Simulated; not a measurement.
# CoAs3: one candidate structure

Aim: relax CoAs3 from this start, structure listed in a database for this formula (Im-3, No. 204), and see where it ends.

Method: DFT PBE, scalar-relativistic, plane waves, PAW.

**1. Starting point**

Symmetry: Im-3, No. 204, cubic system. Conventional cell: a = 8.198 Å, b = 8.198 Å, c = 8.198 Å, α = 90.00°, β = 90.00°, γ = 90.00°. Around Co (site symmetry -3) lie 6 As at 2.33 Å. As (site symmetry m) has 2 Co at 2.33 Å and 2 As at 2.47 to 2.60 Å as nearest neighbours.

Coordinates:

```
Co As
1.0
    -4.09909    4.09909    4.09909
     4.09909   -4.09909    4.09909
     4.09909    4.09909   -4.09909
Co As
4 12
Direct
  0.50000 0.00000 0.00000
  0.50000 0.50000 0.50000
  0.00000 0.50000 0.00000
  0.00000 0.00000 0.50000
  0.49227 0.34145 0.15082
  0.34145 0.84918 0.19064
  0.19064 0.34145 0.84918
  0.80936 0.65855 0.15082
  0.34145 0.15082 0.49227
  0.84918 0.50773 0.65855
  0.15082 0.49227 0.34145
  0.15082 0.80936 0.65855
  0.65855 0.84918 0.50773
  0.50773 0.65855 0.84918
  0.65855 0.15082 0.80936
  0.84918 0.19064 0.34145
```

**2. Quick check of gap, pressure and forces**

input.yaml reads:

```yaml
crystal:
  lattice:
    - [-4.0990908561, 4.0990908561, 4.0990908561]
    - [4.0990908561, -4.0990908561, 4.0990908561]
    - [4.0990908561, 4.0990908561, -4.0990908561]
  atoms:
    - { symbol: Co, position: [0.5, 0.0, 0.0], spin: 3.0 }
    - { symbol: Co, position: [0.5, 0.5, 0.5], spin: 3.0 }
    - { symbol: Co, position: [0.0, 0.5, 0.0], spin: 3.0 }
    - { symbol: Co, position: [0.0, 0.0, 0.5], spin: 3.0 }
    - { symbol: As, position: [0.49226821, 0.34145279, 0.15081542] }
    - { symbol: As, position: [0.34145279, 0.84918458, 0.19063737] }
    - { symbol: As, position: [0.19063737, 0.34145279, 0.84918458] }
    - { symbol: As, position: [0.80936263, 0.65854721, 0.15081542] }
    - { symbol: As, position: [0.34145279, 0.15081542, 0.49226821] }
    - { symbol: As, position: [0.84918458, 0.50773179, 0.65854721] }
    - { symbol: As, position: [0.15081542, 0.49226821, 0.34145279] }
    - { symbol: As, position: [0.15081542, 0.80936263, 0.65854721] }
    - { symbol: As, position: [0.65854721, 0.84918458, 0.50773179] }
    - { symbol: As, position: [0.50773179, 0.65854721, 0.84918458] }
    - { symbol: As, position: [0.65854721, 0.15081542, 0.80936263] }
    - { symbol: As, position: [0.84918458, 0.19063737, 0.34145279] }
basis:
  ecutwfc: 420
kpoints:
  mp_grid: { grid: [4, 4, 4] }
hamiltonian:
  xc: pbe
scf:
  occupations: { method: gaussian, width: 0.1 }
  lower_state_search: "off"
output:
  forces: true
  stress: true
  eigenvalues: true
  populations: true
magnetization:
  spin_polarized: true
```

Command:

```sh
$ dft run input.yaml --threads 4 --pin off --max-ram 8192MiB --backend cpu --events-out ev --progress --plain --runs-dir out
```

Log:

```text
Warning: RAYON_NUM_THREADS=4 ignored (pool sized by the plan → 4); use --threads N
Engine: dft, x86_64-unknown-linux-gnu
Pseudopotentials: kind: paw
Pseudopotential: Co, paw, valence charge 17, recommended cutoff 420 eV (normal), Co.paw
Pseudopotential: As, paw, valence charge 15, recommended cutoff 420 eV (normal), As.paw
Functional definition: PBE
  parameter kappa = 0.804
  parameter beta = 0.06672455060314922
  exchange = pbe_x(kappa = kappa, mu = beta*pi^2/3)
  correlation = pbe_c(beta = beta)
Crystal: 16 atoms, lattice volume = 275.501 Å³
Basis set: ecut = 420 eV, 5425 PW (Γ), exchange–correlation on 96×96×96 points (8 copies of the dense FFT grid, shifted against one another)
Bands: 156, of which v1, the nominal top of the filled ones, is band 124 counted from 1 (123 counted from 0)
Symmetry: 24 space group operations
Space group: Im-3 (ITA 204), of the structure as read, at distance tolerance 6.5e-5 Å
Magnetic group: BNS 204.30 (UNI 1532), of the structure as read, at distance tolerance 6.5e-5 Å
k-points: 8 of 64
Non-local potential: Co, projectors of the file, l = 0: 3, l = 1: 2, l = 2: 3, l = 3: 1
Non-local potential: As, projectors of the file, l = 0: 2, l = 1: 2, l = 2: 3, l = 3: 1
PAW form: soft (Blöchl's): semilocal exchange-correlation on the pseudo side does not see the compensation charge
PAW one-centre angular grid: Co, 590 points (default); XC on 64 Gauss nodes
PAW one-centre angular grid: As, 590 points (default); XC on 64 Gauss nodes
Initial density: superposition of atomic densities (chi_scale 0.1, normalization cell)
Starting moments: Σ|m| = 12 μB on 4 of 16 sites
Initial wavefunctions: pseudopotential atomic-orbital guess
Functional: x = pbe(κ = 0.804, μ = 0.2195149727645171), c = pbe(β = 0.06672455060314922)
SCF iter   1: F=—  HF=-78785.140609 eV  |F-HF|=—  |Δ(HF+E_count)|=         —  Δρ=1.92e-1 (↑5.91e-2 ↓1.92e-1)  dr2=6.54e1  dr2_m=3.83e1  M=0.862 μB ∫|m|=4.176 μB  β_m=0.30  ethr=3.10e-3  ⟨swp⟩=5.5  Hψ=8558  notcnv=0  defer=33
preconditioner: auto → Kerker (q_TF=auto, 2.681 Å⁻¹)  [metal: Δε(μ)=0.008 eV  Ē_g=10.147 eV  σ=0.100 eV  W_gap=0.04  n_scr=86 (ndim 8)  ℏωp=21.9 eV  f_vac=0.033  D(μ)=8.43/eV (n_scr^D=54)]
spin=Collinear: Kerker preconditioning applied to the charge; magnetization (m = ρ↑ − ρ↓) channel mixes plain (no charge-response kernel on spin).
SCF iter   2: F=—  HF=-78780.996707 eV  |F-HF|=—  |Δ(HF+E_count)|=    4.14e0  Δρ=1.45e-1 (↑1.45e-1 ↓6.15e-2)  dr2=1.32e1  dr2_m=2.51e1  M=1.506 μB ∫|m|=6.913 μB  β_m=0.30  ethr=3.10e-3  ⟨swp⟩=3.0  Hψ=5141  notcnv=0  defer=366
Mixer restart at iter 2: flushing history
spin-set hold released at iteration 2 (the charge has settled, or the pull on large starting moments outlasts its swing): the magnetisation degrees of freedom join the quasi-Newton model from the next iteration; the mixer history was flushed
SCF iter   3: F=—  HF=-78781.715965 eV  |F-HF|=—  |Δ(HF+E_count)|=   7.19e-1  Δρ=1.21e-1 (↑6.90e-2 ↓1.21e-1)  dr2=1.56e1  dr2_m=2.23e1  M=0.244 μB ∫|m|=4.898 μB  β_m=0.55  ethr=3.10e-3  ⟨swp⟩=2.9  Hψ=5106  notcnv=0  defer=365
SCF iter   4: F=—  HF=-78784.236520 eV  |F-HF|=—  |Δ(HF+E_count)|=    2.52e0  Δρ=1.13e-1 (↑1.13e-1 ↓1.76e-2)  dr2=2.32e1  dr2_m=7.23e0  M=0.049 μB ∫|m|=4.136 μB  β_m=0.31  ethr=3.10e-3  ⟨swp⟩=3.5  Hψ=3967  notcnv=0  defer=366
SCF iter   5: F=—  HF=-78782.991182 eV  |F-HF|=—  |Δ(HF+E_count)|=    1.25e0  Δρ=3.60e-2 (↑3.60e-2 ↓8.02e-3)  dr2=1.58e0  dr2_m=1.08e0  M=0.024 μB ∫|m|=1.865 μB  β_m=0.57  ethr=3.10e-3  ⟨swp⟩=3.0  Hψ=3558  notcnv=0  defer=364
SCF iter   6: F=—  HF=-78783.008128 eV  |F-HF|=—  |Δ(HF+E_count)|=   1.69e-2  Δρ=6.38e-3 (↑6.38e-3 ↓3.92e-3)  dr2=1.30e-1  dr2_m=5.60e-2  M=0.025 μB ∫|m|=0.581 μB  β_m=0.79  ethr=6.38e-4  ⟨swp⟩=2.5  Hψ=4385  notcnv=0  defer=364
SCF iter   7: F=—  HF=-78783.019006 eV  |F-HF|=—  |Δ(HF+E_count)|=   1.09e-2  Δρ=2.58e-3 (↑1.03e-3 ↓2.58e-3)  dr2=3.96e-2  dr2_m=6.07e-3  M=0.012 μB ∫|m|=0.093 μB  β_m=0.89  ethr=5.24e-5  ⟨swp⟩=2.0  Hψ=3059  notcnv=0  defer=364
SCF iter   8: F=—  HF=-78783.026027 eV  |F-HF|=—  |Δ(HF+E_count)|=   7.02e-3  Δρ=3.02e-3 (↑3.02e-3 ↓1.71e-3)  dr2=5.30e-2  dr2_m=1.29e-3  M=-0.004 μB ∫|m|=0.041 μB  β_m=0.95  ethr=1.60e-5  ⟨swp⟩=2.2  Hψ=3208  notcnv=0  defer=364
SCF iter   9: F=—  HF=-78783.028298 eV  |F-HF|=—  |Δ(HF+E_count)|=   2.27e-3  Δρ=1.27e-3 (↑5.56e-4 ↓1.27e-3)  dr2=8.33e-3  dr2_m=3.91e-4  M=-0.004 μB ∫|m|=0.040 μB  β_m=0.89  ethr=1.60e-5  ⟨swp⟩=2.9  Hψ=4166  notcnv=0  defer=364
SCF iter  10: F=—  HF=-78783.029709 eV  |F-HF|=—  |Δ(HF+E_count)|=   1.41e-3  Δρ=1.37e-3 (↑1.02e-3 ↓1.37e-3)  dr2=1.24e-2  dr2_m=9.61e-5  M=-0.002 μB ∫|m|=0.026 μB  β_m=0.94  ethr=3.36e-6  ⟨swp⟩=2.0  Hψ=3660  notcnv=0  defer=364
SCF iter  11: F=—  HF=-78783.030037 eV  |F-HF|=—  |Δ(HF+E_count)|=   3.27e-4  Δρ=1.97e-4 (↑1.97e-4 ↓1.02e-4)  dr2=1.78e-4  dr2_m=2.74e-5  M=-0.000 μB ∫|m|=0.012 μB  β_m=0.86  ethr=3.36e-6  ⟨swp⟩=2.0  Hψ=2744  notcnv=0  defer=364
SCF iter  12: F=—  HF=-78783.030189 eV  |F-HF|=—  |Δ(HF+E_count)|=   1.52e-4  Δρ=3.77e-4 (↑3.77e-4 ↓3.65e-4)  dr2=1.11e-3  dr2_m=1.11e-6  M=0.000 μB ∫|m|=0.002 μB  β_m=0.86  ethr=7.19e-8  ⟨swp⟩=2.1  Hψ=4275  notcnv=0  defer=361
SCF iter  13: F=—  HF=-78783.030111 eV  |F-HF|=—  |Δ(HF+E_count)|=   7.80e-5  Δρ=3.95e-5 (↑2.78e-5 ↓3.95e-5)  dr2=1.26e-5  dr2_m=2.89e-7  M=0.000 μB ∫|m|=0.001 μB  β_m=0.93  ethr=7.19e-8  ⟨swp⟩=2.0  Hψ=3666  notcnv=0  defer=361
SCF iter  14: F=—  HF=-78783.029976 eV  |F-HF|=—  |Δ(HF+E_count)|=   1.35e-4  Δρ=2.95e-5 (↑2.95e-5 ↓1.96e-5)  dr2=5.01e-6  dr2_m=7.04e-8  M=0.000 μB ∫|m|=0.001 μB  β_m=0.94  ethr=5.06e-9  ⟨swp⟩=2.1  Hψ=4386  notcnv=0  defer=357
SCF iter  15: F=—  HF=-78783.029976 eV  |F-HF|=—  |Δ(HF+E_count)|=   1.79e-7  Δρ=7.22e-6 (↑7.22e-6 ↓2.67e-6)  dr2=2.83e-7  dr2_m=1.79e-8  M=0.000 μB ∫|m|=0.000 μB  β_m=0.97  ethr=2.02e-9  ⟨swp⟩=2.0  Hψ=2488  notcnv=0  defer=357
SCF iter  16: F=—  HF=-78783.029976 eV  |F-HF|=—  |Δ(HF+E_count)|=   7.48e-8  Δρ=3.79e-6 (↑3.56e-6 ↓3.79e-6)  dr2=1.40e-7  dr2_m=4.99e-11  M=-0.000 μB ∫|m|=0.000 μB  β_m=0.83  ethr=4.03e-11  ⟨swp⟩=10.4  Hψ=10813  notcnv=0
SCF iter  17: F=-78783.029976 eV  HF=-78783.029976 eV  |F-HF|=6.59e-9  |Δ(HF+E_count)|=   1.43e-9  Δρ=1.13e-6 (↑1.04e-6 ↓1.13e-6)  dr2=1.16e-8  dr2_m=6.73e-12  M=-0.000 μB ∫|m|=0.000 μB  ethr=4.03e-11  ⟨swp⟩=3.3  Hψ=5408  notcnv=0
WARN: the starting moments were not kept: the SCF closed with an absolute magnetisation of 4.5e-6 μB, where they sum to 12 μB in size (4 sites). That is at most 0.1 of that sum. Measured as dr2_m measures the in/out step, that magnetisation stands 4.0e-12 eV from none, at or under the dr2_threshold of 1.0e-7 eV: it is no larger than a step whose dr2_m would equal this threshold. The system may hold no moment; this SCF shows only that its start led to no more than that. To try another start: raise the starting moments (crystal.atoms[].spin, magnetization.per_species, magnetization.initial_magnetization, or on a non-collinear deck that types none of these the spinor_matrix: blocks that start its atoms; where the total moment is fixed, keep their sum and leave initial_magnetization as it is; typed ones take the place of any that the run laid by itself, positive ones on a crystal's lanthanoids without a Hubbard term where scf.initial_density.shell_occupations: [] is typed) or, if the notice of its spin-set hold's release reads "site moments contracting" or "site moments show no strong build", lengthen the hold (scf.mixing.spin_hold: { on: { confirm: 4 } }). Each may lead to a state that holds a moment. A second SCF, from the converged charge density, with the starting moments and any scf.initial_density.shell_occupations laid on it anew, would have followed, and was not run: the deck does not ask for one (magnetization.retry_lost_moments is false, the default). To let it run, set magnetization.retry_lost_moments: true and run the deck again, where that key's refused combinations let it; where memory then withholds it, that run's warning says so.
SCF 1 converged in 17 iterations: F = -78783.029976 eV  dr2 = 1.16e-8
SCF converged after 17 iterations
Magnetization: -0.0000 μB (124.0000 up, 124.0000 down)
Absolute magnetization: 0.0000 μB (∫|ρ↑−ρ↓|, with the PAW one-centre terms)
Spin contamination: 0.0000 ħ² per cell (⟨S²⟩ above its minimum at these occupations)
Per-site moments (μB) at R_I (Å): [(-5.837532983496994e-7, 0.9606860235326944), (-5.837532982634658e-7, 0.9606860235326942), (-5.837532982262153e-7, 0.9606860235326944), (-5.837532984622755e-7, 0.9606860235326944), (6.36677934907938e-8, 0.9606860235326942), (6.366779339073805e-8, 0.9606860235326944), (6.366779327247864e-8, 0.9606860235326946), (6.366779311585427e-8, 0.9606860235326944), (6.366779358769188e-8, 0.9606860235326942), (6.366779365859881e-8, 0.9606860235326944), (6.366779349063016e-8, 0.9606860235326944), (6.366779346939666e-8, 0.9606860235326944), (6.366779347518027e-8, 0.9606860235326944), (6.36677935332245e-8, 0.9606860235326944), (6.366779335235868e-8, 0.9606860235326944), (6.36677934150252e-8, 0.9606860235326944)]
Free energy (F): -78783.029976 eV
Harris-Foulkes:  -78783.029976 eV  (|F-HF|=6.59e-9)
Internal energy: -78783.026100 eV  (E = F + TS)
E sigma→0 (E₀):  -78783.028038 eV
Entropy (-TS):   -0.003876 eV (-0.242 meV/atom)
Fermi energy:    13.216121 eV
--- Per-component energies (eV) ---
  E_band       = -3725.489832
  E_kinetic    = 3073.921501
  E_local      = -34366.578950  (includes V_loc(G=0)·N_el)
  E_nonlocal   = -6227.601817
  E_hartree    = 17380.906048
  E_xc         = -1596.547598
  E_vxc        = -1786.023706  (∫ρ·V_xc dr)
  E_paw        = -28088.987031  (= ΣΔE_a)
  E_vpaw       = 818.964856  (= ΣTr[D̂ρ^β])
  E_aug_tail   = 0.000438  (compensation charges beyond the density's cutoff)
  E_ewald      = -28958.138691
  E_smearing   = -0.003876  (= −TS)
  E_closure    = 0.000000  (closes the sum)
  Σ components = -78783.029976   (vs F -78783.029976, Δ=0.00e0)
--- Forces (eV/Å), atoms counted from 1 ---
  atom   1  Co     0.00000000    -0.00000000     0.00000000
  atom   2  Co     0.00000000    -0.00000000     0.00000000
  atom   3  Co     0.00000000    -0.00000000     0.00000000
  atom   4  Co     0.00000000    -0.00000000    -0.00000000
  atom   5  As    -0.00000000     0.14544352    -0.02087529
  atom   6  As    -0.14544352    -0.02087529    -0.00000000
  atom   7  As     0.00000000    -0.14544352    -0.02087529
  atom   8  As    -0.00000000     0.14544352     0.02087529
  atom   9  As     0.14544352    -0.02087529    -0.00000000
  atom  10  As     0.02087529     0.00000000    -0.14544352
  atom  11  As    -0.02087529    -0.00000000     0.14544352
  atom  12  As     0.02087529     0.00000000     0.14544352
  atom  13  As    -0.14544352     0.02087529    -0.00000000
  atom  14  As     0.00000000    -0.14544352     0.02087529
  atom  15  As     0.14544352     0.02087529     0.00000000
  atom  16  As    -0.02087529    -0.00000000    -0.14544352
  max |Σ_I F_I| component: 5.55e-17 eV/Å
--- Stress (GPa, compression-positive) ---
        2.953125      -0.000000       0.000000
       -0.000000       2.953125      -0.000000
        0.000000      -0.000000       2.953125
  P = ⅓ Tr σ = 2.9531 GPa (29.531 kbar)
--- Band table (eV; the first three rows and the last of 16) ---
  k-point 0 ↑: bands = ["-82.0678", "-82.0678", "-82.0678", "-82.0678", "-45.4210", "-45.4210", "-45.4210", "-45.4207", "-45.4207", "-45.4207", "-45.4203", "-45.4203", "-45.2680", "-45.2680", "-45.2680", "-45.2676", "-23.0110", "-23.0110", "-23.0051", "-22.9757", "-22.9757", "-22.9757", "-22.9713", "-22.9713", "-22.9665", "-22.9439", "-22.9439", "-22.9439", "-22.9411", "-22.9411", "-22.9411", "-22.9281", "-22.9281", "-22.9281", "-22.9116", "-22.9116", "-22.9116", "-22.9055", "-22.9055", "-22.9055", "-22.9037", "-22.9037", "-22.9037", "-22.8897", "-22.8897", "-22.8897", "-22.8865", "-22.8865", "-22.8851", "-22.8851", "-22.8851", "-22.8841", "-22.8715", "-22.8715", "-22.8709", "-22.8709", "-22.8709", "-22.8685", "-22.8679", "-22.8679", "-22.8679", "-22.8615", "-22.8615", "-22.8615", "-22.8584", "-22.8535", "-22.8535", "-22.8482", "-22.8482", "-22.8482", "-22.8414", "-22.8414", "-22.8414", "-22.8358", "-22.8358", "-22.8358", "-1.8367", "0.4921", "0.4921", "1.5890", "1.5890", "1.5890", "1.9511", "1.9511", "1.9511", "3.0271", "3.0271", "3.0271", "6.9982", "7.2308", "7.2308", "8.4125", "8.4125", "8.4125", "8.6052", "8.6686", "8.6686", "8.6686", "9.4920", "9.4920", "9.4920", "10.1881", "10.1881", "10.5456", "10.5456", "10.5456", "10.8585", "10.8585", "10.8585", "11.0534", "11.0534", "11.0534", "11.1440", "11.1440", "11.1440", "11.3424", "11.3424", "11.3424", "11.7480", "11.7480", "11.9643", "11.9643", "12.1999", "13.2767", "13.2767", "13.2767", "13.3312", "13.5695", "13.5695", "14.6346", "14.6346", "14.6346", "15.4746", "15.4746", "15.4746", "16.9184", "16.9184", "16.9184", "17.4956", "17.4956", "17.4956", "17.8180", "17.8180", "17.8180", "17.8531", "19.0531", "19.0531", "19.0531", "19.5529", "19.5529", "20.8953", "20.8953", "20.8953", "21.3800", "21.3800", "21.3800"]
[... 3 lines left out ...]
--- Löwdin populations: 16 sites ---
  site symbol       q [e]    m [muB]
     0     Co     16.5946    -0.0000
     1     Co     16.5946    -0.0000
     2     Co     16.5946    -0.0000
     3     Co     16.5946    -0.0000
     4     As     15.0382     0.0000
     5     As     15.0382     0.0000
     6     As     15.0382     0.0000
     7     As     15.0382     0.0000
     8     As     15.0382     0.0000
     9     As     15.0382     0.0000
    10     As     15.0382     0.0000
    11     As     15.0382     0.0000
    12     As     15.0382     0.0000
    13     As     15.0382     0.0000
    14     As     15.0382     0.0000
    15     As     15.0382     0.0000
  spilling = 0.004689 (of n_electrons = 248.000000)
```

Wall time 16 s (4 threads of Intel Xeon 6975P-C (Granite Rapids), shared host); peak memory 1.5 GiB.

By site:

```tsv
atom	Löwdin electrons
Co1	16.59
Co2	16.59
Co3	16.59
Co4	16.59
As5	15.04
As6	15.04
As7	15.04
As8	15.04
As9	15.04
As10	15.04
As11	15.04
As12	15.04
As13	15.04
As14	15.04
As15	15.04
As16	15.04
```

The Löwdin counts miss 1.16 of the 248 electrons, which the atomic orbitals do not span, so they are no charges.

From the probe: pressure 3.0 GPa, largest force 0.15 eV/Å, gap on this mesh none (metal). By this gap the next run takes a mesh of 8×8×8.

(Part 1 of 2 ends here.)
